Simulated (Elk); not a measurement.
# SnS2 (Berndtite-2T) (P-3m1) in Elk: equation of state, part 2 of 2

Elk 11.2.3 (patched build). The steps go on from the part before.

## Step 5: Equation of state, PBEsol, 22.43 Å³/atom

File elk.in:

```
tasks
  0

xctype
  22

rgkmax
  10.0

gmaxvr
  20.0

lmaxapw
  10

lmaxo
  10

nrmtscf
  1.5

nxlo
  2

lorbcnd
  .true.

nempty
  8

epspot
  1e-06

epsengy
  1e-05

maxscl
  120

stype
  3

swidth
  0.001837466

tforce
  .true.

sppath
  './'

avec
  6.87671336751 0.00000000000 0.00000000000
  -3.43835668376 5.95540847086 0.00000000000
  0.00000000000 0.00000000000 11.08891289930

atoms
  2
  'Sn.in'
  1
  0.0000000000 0.0000000000 0.0000000000   0.000 0.000 0.000
  'S.in'
  2
  0.6666666667 0.3333333333 0.7500000000   0.000 0.000 0.000
  0.3333333333 0.6666666667 0.2500000000   0.000 0.000 0.000

ngridk
  8 8 5
```

File Sn.in:

```
 'Sn'                                       : spsymb
 'tin'                                      : spname
  -50.0000                                  : spzn
   216395.0922                              : spmass
  0.282843E-06    2.4500    49.2770    600    : rminsp, rmt, rmaxsp, nrmt
  17                                        : nstsp
   1   0   1   2.00000  T                   : nsp, lsp, ksp, occsp, spcore
   2   0   1   2.00000  T
   2   1   1   2.00000  T
   2   1   2   4.00000  T
   3   0   1   2.00000  T
   3   1   1   2.00000  T
   3   1   2   4.00000  T
   3   2   2   4.00000  T
   3   2   3   6.00000  T
   4   0   1   2.00000  T
   4   1   1   2.00000  F
   4   1   2   4.00000  F
   4   2   2   4.00000  F
   4   2   3   6.00000  F
   5   0   1   2.00000  F
   5   1   1   1.00000  F
   5   1   2   1.00000  F
   1                                        : apword
    0.1500   0  F                           : apwe0, apwdm, apwve
   0                                        : nlx
   5                                        : nlorb
   0   2                                    : lorbl, lorbord
    0.1500   0  F                           : lorbe0, lorbdm, lorbve
    0.1500   1  F
   1   2                                    : lorbl, lorbord
    0.1500   0  F                           : lorbe0, lorbdm, lorbve
    0.1500   1  F
   2   2                                    : lorbl, lorbord
    0.1500   0  F                           : lorbe0, lorbdm, lorbve
    0.1500   1  F
   1   2                                    : lorbl, lorbord
    0.1500   0  F                           : lorbe0, lorbdm, lorbve
   -3.1993   0  T
   2   2                                    : lorbl, lorbord
    0.1500   0  F                           : lorbe0, lorbdm, lorbve
   -0.9327   0  T
```

File S.in:

```
 'S'                                        : spsymb
 'sulphur'                                  : spname
  -16.0000                                  : spzn
   58450.91931                              : spmass
  0.500000E-06    2.0800    35.5775    400    : rminsp, rmt, rmaxsp, nrmt
   7                                        : nstsp
   1   0   1   2.00000  T                   : nsp, lsp, ksp, occsp, spcore
   2   0   1   2.00000  T
   2   1   1   2.00000  T
   2   1   2   4.00000  T
   3   0   1   2.00000  F
   3   1   1   2.00000  F
   3   1   2   2.00000  F
   1                                        : apword
    0.1500   0  F                           : apwe0, apwdm, apwve
   0                                        : nlx
  4    : nlorb
   0   2                                    : lorbl, lorbord
    0.1500   0  F                           : lorbe0, lorbdm, lorbve
    0.1500   1  F
   1   2                                    : lorbl, lorbord
    0.1500   0  F                           : lorbe0, lorbdm, lorbve
    0.1500   1  F
   0   2                                    : lorbl, lorbord
    0.1500   0  F                           : lorbe0, lorbdm, lorbve
   -0.6346   0  T
   2   2
    0.3000   0  F
    0.3000   1  F
```

Potentials or basis: APW+lo converged.

Run with:

```
> OMP_NUM_THREADS=8 elk
```

INFO.OUT:

```text
┌─────────────────────────┐
│ Elk code version 11.2.3 │
└─────────────────────────┘

All units are atomic (Hartree, Bohr, etc.)

┌─────────────────────────────────────────────────┐
│ Ground-state run starting from atomic densities │
└─────────────────────────────────────────────────┘

Lattice vectors :
   6.876713368       0.000000000       0.000000000
  -3.438356684       5.955408471       0.000000000
   0.000000000       0.000000000       11.08891290

Reciprocal lattice vectors :
  0.9136901557      0.5275192573      -0.000000000
   0.000000000       1.055038515       0.000000000
   0.000000000      -0.000000000      0.5666186906

Unit cell volume      :    454.1313141
Brillouin zone volume :   0.5462081248

Muffin-tin inner radius fraction :   0.1000000000E-01

Nuclei treated as point charges

Species : 1 (Sn)
 parameters loaded from : Sn.in
 name : tin
 nuclear charge    :   -50.00000000
 electronic charge :    50.00000000
 atomic mass :    216395.0922
 muffin-tin radius :    2.450000000
 number of radial points in muffin-tin :    897
 inner part over the whole radius :   0.9983171359E-02
 number on inner part of muffin-tin    :    645
 approximate nuclear radius :   0.8828114845E-04
 number of mesh points to nuclear radius :    337
 atomic positions (lattice), magnetic fields (Cartesian) :
  1 :   0.00000000  0.00000000  0.00000000    0.00000000  0.00000000  0.00000000

Species : 2 (S)
 parameters loaded from : S.in
 name : sulphur
 nuclear charge    :   -16.00000000
 electronic charge :    16.00000000
 atomic mass :    58450.91931
 muffin-tin radius :    2.080000000
 number of radial points in muffin-tin :    597
 inner part over the whole radius :   0.9848459631E-02
 number on inner part of muffin-tin    :    421
 approximate nuclear radius :   0.6195814986E-04
 number of mesh points to nuclear radius :    200
 atomic positions (lattice), magnetic fields (Cartesian) :
  1 :  -0.33333333  0.33333333 -0.25000000    0.00000000  0.00000000  0.00000000
  2 :   0.33333333 -0.33333333  0.25000000    0.00000000  0.00000000  0.00000000

Total number of atoms per unit cell :    3
Total muffin-tin volume :    136.9899812
 ratio of muffin-tin to unit cell volume :   0.3016527973

Spin treatment :
 spin-unpolarised

Number of Bravais lattice symmetries :   24
Number of crystal symmetries         :   12
Crystal has inversion symmetry
Real symmetric eigensolver will be used

k-point grid :      8     8     5
k-point offset :    0.000000000       0.000000000       0.000000000
k-point set is reduced with full crystal symmetry group
Total number of k-points :       40

Muffin-tin radius times maximum |G+k| :    10.00000000
 using average radius
Maximum |G+k| for APW functions       :    4.538577912
Maximum (1/2)|G+k|²                   :    10.29934473
Maximum |G| for potential and density :    20.00000000
Constant for pseudocharge density :   12
 order of it for each species :   19  19
 order of it for pair densities of each species (exact exchange by exxq0 0: 23) :   19  17
Radial integration step length :    1

G-vector grid sizes :     45    45    72
Number of G-vectors :    61271

Maximum angular momentum used for
 APW functions            :   10
 outer part of muffin-tin :   10
 inner part of muffin-tin :    2

Total nuclear charge    :   -82.00000000
Total core charge       :    50.00000000
Total valence charge    :    32.00000000
Total excess charge     :    0.000000000
Total electronic charge :    82.00000000

Effective Wigner radius, rₛ :    1.097555093

Number of empty states         :     24
Total number of valence states :     41
Total number of core states    :     50

Conduction state local-orbitals added automatically
Third-order local-orbitals added for an l without core states : F
Total number of local-orbitals :    448

Exchange-correlation functional :     22     0     0
 PBEsol, Phys. Rev. Lett. 100, 136406 (2008)
 gradient requirement :    1
 generalised gradient approximation (GGA)

Smearing type :    3
[... 16 lines left out ...]

Energies :
 Fermi                       :     0.67828502920409E-01
 sum of occupied eigenvalues :     -4183.6622001797
 electron kinetic            :      7300.5134745748
 core electron kinetic       :      7037.9666455708
 Coulomb                     :     -14062.149280204
 Coulomb potential           :     -11202.236813693
 nuclear-nuclear             :     -622.98189365311
 electron-nuclear            :     -15687.409419874
 Madelung                    :     -8461.0308733575
 xc potential                :     -281.93886106163
 exchange                    :     -208.09595762771
 correlation                 :     -4.5186565196821
 electron entropic           :    -0.18678347886403E-10
 total energy                :     -6974.2504197765
[... 9 lines left out ...]
Charges :
 core                        :    50.00000000
 valence                     :    32.00000000
 interstitial                :    5.902768817
 muffin-tins (core leakage)
  species : 1 (Sn)
   atom 1                    :    47.53703219     (  0.1707885783E-03)
  species : 2 (S)
   atom 1                    :    14.28009950     (  0.1555408175E-03)
   atom 2                    :    14.28009950     (  0.1555408175E-03)
 total in muffin-tins        :    76.09723118
 total calculated charge     :    81.99952314
 total charge                :    82.00000000
 error                       :   0.4768602890E-03

┌─────────────────┐
│ Loop number : 2 │
└─────────────────┘

Energies :
 Fermi                       :     0.69048881351942E-01
 sum of occupied eigenvalues :     -4183.6304984499
 electron kinetic            :      7300.1239224143
 core electron kinetic       :      7037.6800571089
 Coulomb                     :     -14062.181981266
 Coulomb potential           :     -11202.159076593
 nuclear-nuclear             :     -622.98189365311
 electron-nuclear            :     -15687.550363814
 Madelung                    :     -8461.1024429692
 xc potential                :     -281.59534427116
 exchange                    :     -208.09645966799
 correlation                 :     -4.5187606428326
 electron entropic           :    -0.20658456730515E-10
 total energy                :     -6974.6732791622
[... 9 lines left out ...]
Charges :
 core                        :    50.00000000
 valence                     :    32.00000000
 interstitial                :    5.904754497
 muffin-tins (core leakage)
  species : 1 (Sn)
   atom 1                    :    47.54184446     (  0.1706202251E-03)
  species : 2 (S)
   atom 1                    :    14.27670052     (  0.1556055822E-03)
   atom 2                    :    14.27670052     (  0.1556055822E-03)
 total in muffin-tins        :    76.09524550
 total calculated charge     :    81.99952317
 total charge                :    82.00000000
 error                       :   0.4768337652E-03

RMS change in Kohn-Sham potential (target) :   0.2433744584     (  0.1000000000E-05)
Absolute change in total energy (target)   :   0.4228593857     (  0.1000000000E-04)

[... 13 loops left out; their totals and residuals stand in TOTENERGY.OUT and RMSDVS.OUT ...]

┌──────────────────┐
│ Loop number : 16 │
└──────────────────┘

Energies :
 Fermi                       :     0.19462358739947
 sum of occupied eigenvalues :     -4176.0475275134
 electron kinetic            :      7302.1459256041
 core electron kinetic       :      7037.8812224497
 Coulomb                     :     -14063.054256182
 Coulomb potential           :     -11199.103207151
 nuclear-nuclear             :     -622.98189365311
 electron-nuclear            :     -15692.119461533
 Madelung                    :     -8463.5026526059
 xc potential                :     -279.09024596625
 exchange                    :     -208.09935032711
 correlation                 :     -4.5229217424845
 electron entropic           :    -0.36827164283320E-08
 total energy                :     -6973.5306026506
[... 9 lines left out ...]
Charges :
 core                        :    50.00000000
 valence                     :    32.00000000
 interstitial                :    5.989060712
 muffin-tins (core leakage)
  species : 1 (Sn)
   atom 1                    :    47.75455139     (  0.1633887691E-03)
  species : 2 (S)
   atom 1                    :    14.12819395     (  0.1561086757E-03)
   atom 2                    :    14.12819395     (  0.1561086757E-03)
 total in muffin-tins        :    76.01093929
 total calculated charge     :    81.99952792
 total charge                :    82.00000000
 error                       :   0.4720815511E-03

RMS change in Kohn-Sham potential (target) :   0.8836988672E-08 (  0.1000000000E-05)
Absolute change in total energy (target)   :   0.8157036973E-05 (  0.1000000000E-04)

Convergence targets achieved

┌──────────────────┐
│ Loop number : 17 │
└──────────────────┘

Energies :
 Fermi                       :     0.19462358443462
 sum of occupied eigenvalues :     -4176.0475275819
 electron kinetic            :      7302.1459254772
 core electron kinetic       :      7037.8812224149
 Coulomb                     :     -14063.054256002
 Coulomb potential           :     -11199.103207376
 nuclear-nuclear             :     -622.98189365311
 electron-nuclear            :     -15692.119460952
 Madelung                    :     -8463.5026523145
 xc potential                :     -279.09024568324
 exchange                    :     -208.09935032226
 correlation                 :     -4.5229217424556
 electron entropic           :    -0.36827169454653E-08
 total energy                :     -6973.5306025937
[... 9 lines left out ...]
Charges :
 core                        :    50.00000000
 valence                     :    32.00000000
 interstitial                :    5.989060709
 muffin-tins (core leakage)
  species : 1 (Sn)
   atom 1                    :    47.75455139     (  0.1633887690E-03)
  species : 2 (S)
   atom 1                    :    14.12819395     (  0.1561086756E-03)
   atom 2                    :    14.12819395     (  0.1561086756E-03)
 total in muffin-tins        :    76.01093929
 total calculated charge     :    81.99952792
 total charge                :    82.00000000
 error                       :   0.4720815508E-03

┌──────────────────────────────┐
│ Self-consistent loop stopped │
└──────────────────────────────┘

Warning : core states of species 1 leak from the muffin-tin :   0.1633887690E-03

Warning : core states of species 2 leak from the muffin-tin :   0.1561086756E-03

Wrote STATE.OUT

Warning : forces can be off the total's slope at a low rgkmax or by a GGA

Forces :
 species :    1 (Sn)
  atom :    1
   Hellmann-Feynman          :     0.00000000    0.00000000    0.00000000
   IBS                       :    -0.00000000    0.00000000    0.00000000
   total force               :    -0.00000000    0.00000000    0.00000000
   total magnitude           :     0.00000000
 species :    2 (S)
  atom :    1
   Hellmann-Feynman          :     0.00000000    0.00000000   -0.43322136
   IBS                       :    -0.00000000   -0.00000000    0.43128727
   total force               :     0.00000000   -0.00000000   -0.00193410
   total magnitude           :     0.00193410
  atom :    2
   Hellmann-Feynman          :    -0.00000000    0.00000000    0.43322136
   IBS                       :     0.00000000   -0.00000000   -0.43128727
   total force               :    -0.00000000    0.00000000    0.00193410
   total magnitude           :     0.00193410
```

What came out:

```yaml
Free_energy: -189759.4347 eV
Largest_force: 0.099 eV/Å
Band_gap_on_the_k_mesh: 1.37 eV, indirect (least direct gap 1.87 eV)
```

Caveat: spin-orbit coupling is left out, which moves the levels of the heavy elements; an odd mesh through Γ misses points on the zone boundary, where band edges often lie; this functional lacks dispersion, which binds the layers, so the pressure and a relaxed spacing across them are unreliable; forces at this basis size can be off by some per cent; some core charge leaks from the spheres.

## Step 6: Equation of state, PBEsol, 22.88 Å³/atom (volume scaled by 1.02)

Edit elk.in of step 5 so:

```diff
@@ -52,5 +52,5 @@
 avec
-  6.87671336751 0.00000000000 0.00000000000
-  -3.43835668376 5.95540847086 0.00000000000
-  0.00000000000 0.00000000000 11.08891289930
+  6.92225584289 0.00000000000 0.00000000000
+  -3.46112792135 5.99484941138 0.00000000000
+  0.00000000000 0.00000000000 11.16235154878
```

Sn.in is that of step 5.

S.in is that of step 5.

Potentials or basis: APW+lo converged.

Run with:

```
> OMP_NUM_THREADS=8 elk
```

It converged, with:

```yaml
Free_energy: -189759.4377 eV
Largest_force: 0.090 eV/Å
Band_gap_on_the_k_mesh: 1.33 eV, indirect (least direct gap 1.75 eV)
```

Caveat: spin-orbit coupling is left out, which moves the levels of the heavy elements; an odd mesh through Γ misses points on the zone boundary, where band edges often lie; this functional lacks dispersion, which binds the layers, so the pressure and a relaxed spacing across them are unreliable; forces at this basis size can be off by some per cent; some core charge leaks from the spheres.

## Step 7: Equation of state, PBEsol, 23.33 Å³/atom (volume scaled by 1.04)

Edit elk.in of step 6 so:

```diff
@@ -52,5 +52,5 @@
 avec
-  6.92225584289 0.00000000000 0.00000000000
-  -3.46112792135 5.99484941138 0.00000000000
-  0.00000000000 0.00000000000 11.16235154878
+  6.96720681567 0.00000000000 0.00000000000
+  -3.48360340793 6.03377809591 0.00000000000
+  0.00000000000 0.00000000000 11.23483638204
```

Sn.in is that of step 6.

S.in is that of step 6.

Run with:

```
> OMP_NUM_THREADS=8 elk
```

Results (log left out):

```
Free energy            : -189759.4277 eV
Largest force          : 0.264 eV/Å
Band gap on the k mesh : 1.29 eV, indirect (least direct gap 1.64 eV)
```

Caveat: spin-orbit coupling is left out, which moves the levels of the heavy elements; an odd mesh through Γ misses points on the zone boundary, where band edges often lie; this functional lacks dispersion, which binds the layers, so the pressure and a relaxed spacing across them are unreliable; forces at this basis size can be off by some per cent; some core charge leaks from the spheres.

## Step 8: Equation of state, PBEsol, 23.78 Å³/atom (volume scaled by 1.06)

Edit elk.in of step 7 so:

```diff
@@ -52,5 +52,5 @@
 avec
-  6.96720681567 0.00000000000 0.00000000000
-  -3.48360340793 6.03377809591 0.00000000000
-  0.00000000000 0.00000000000 11.23483638204
+  7.01158512565 0.00000000000 0.00000000000
+  -3.50579256282 6.07221083957 0.00000000000
+  0.00000000000 0.00000000000 11.30639777890
```

Sn.in is that of step 7.

S.in is that of step 7.

Run with:

```
> OMP_NUM_THREADS=8 elk
```

Hardware: 8 threads of Intel Xeon at 2.50GHz (Skylake/Cascade Lake), shared host.

It converged, with:

```yaml
Free_energy: -189759.4063 eV
Largest_force: 0.425 eV/Å
Band_gap_on_the_k_mesh: 1.25 eV, indirect (least direct gap 1.54 eV)
```

Caveat: spin-orbit coupling is left out, which moves the levels of the heavy elements; an odd mesh through Γ misses points on the zone boundary, where band edges often lie; this functional lacks dispersion, which binds the layers, so the pressure and a relaxed spacing across them are unreliable; forces at this basis size can be off by some per cent; some core charge leaks from the spheres.

## Step 9: Equation of state, PBEsol

Potentials or basis: APW+lo converged.

No new run: the results of the series are fitted here.

What came out:

```yaml
Equilibrium_volume: 22.75 Å³/atom
Bulk_modulus_at_fixed_shape_and_positions: 80 GPa
Pressure_derivative_of_the_bulk_modulus: 4.7
```

Energy against volume, from the lowest point:
```tsv
volume (Å³/atom)	energy (meV/atom)
21.086	35.16
21.535	17.95
21.983	6.77
22.432	0.98
22.880	0.00
23.329	3.32
23.778	10.47
```

Caveat: the cell was scaled at fixed shape and fractional positions, which overstates the stiffness of a crystal with free parameters, most of all of layers and chains; this functional lacks dispersion, which binds the layers, so the pressure and a relaxed spacing across them are unreliable.
